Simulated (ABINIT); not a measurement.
Runs of ABINIT 10.8.3 (patched build) on LaSb. Symmetry: Fm-3m, No. 225, cubic system. The conventional cell has a = 6.490 Å, b = 6.490 Å, c = 6.490 Å, α = 90.00°, β = 90.00°, γ = 90.00°. La (site symmetry m-3m) has 6 Sb at 3.25 Å as nearest neighbours. Sb (site symmetry m-3m) is surrounded by 6 La at 3.25 Å. 

| task | level | potentials or basis | cell | k mesh | cutoff (eV) | cell freedom (optcell) | optimiser (ionmov) | cutoff smearing ecutsm (Ha) | force stop (Ha/bohr) | fine-grid cutoff | gap on the mesh (eV) | pressure (GPa) | relaxed volume (Å³/atom) |
| --- | --- | --- | --- | --- | --- | --- | --- | --- | --- | --- | --- | --- | --- |
| relaxation of cell and atoms | PBEsol | PseudoDojo NC SR PBEsol v0.4.1 standard | relaxed | 5 × 5 × 5 | 1497 | 2 | 2 | 0.5 | 2e-05 | - | none | 0.0 | 33.57 |
| relaxation of cell and atoms | LDA | JTH PAW LDA v2.0 | relaxed | 5 × 5 × 5 | 544 | 2 | 2 | 0.5 | 2e-05 | 1088.46 eV | none | 0.0 | (a) |
| single point | PBEsol | PseudoDojo NC SR PBEsol v0.4.1 standard | as given | 5 × 5 × 5 | 1361 | - | - | - | - | - | none | -1.0 | - |
| optical spectrum | PBEsol | PseudoDojo NC SR PBEsol v0.4.1 standard | as given | 6 × 6 × 6, with 4 shifts | 1361 | - | - | - | - | - | - | -1.0 | - |
| phonons | PBEsol | PseudoDojo NC SR PBEsol v0.4.1 standard | as given | 4 × 4 × 4, with 4 shifts | 1361 | - | - | - | - | - | - | -0.9 | - |

Alike in all rows: no spin polarisation; smearing fermi-dirac 0.05 eV.

Q: Estimate the missing entries.

A: (a) 32.83.

Caveats: the intraband (Drude) term is left out (some runs); spectra need much finer meshes, so this one isn't converged (some runs); the mesh is coarse for a metal's response (some runs).

A k mesh can miss the band edges, and the runs leave out spin-orbit coupling on La, Sb.

A gap of «none» marks a metal or a gap under the smearing width.

Not every run made on this cell is shown here.

Timing: 5 timed runs behind this took 66 s to 29 min of wall time each (median 6.8 min), on 1 to 4 threads or MPI ranks of various Arm Neoverse and Intel Xeon processors. For example: LDA cell relaxation (2 atoms), 66 s on one thread; PBEsol single point (2 atoms), 2.6 min on 4 MPI ranks; PBEsol phonon run, 6.8 min on 4 MPI ranks; PBEsol cell relaxation (2 atoms), 7.4 min on 4 MPI ranks. This isn't a like-for-like benchmark. The hosts were shared with other jobs, which can slow a run.
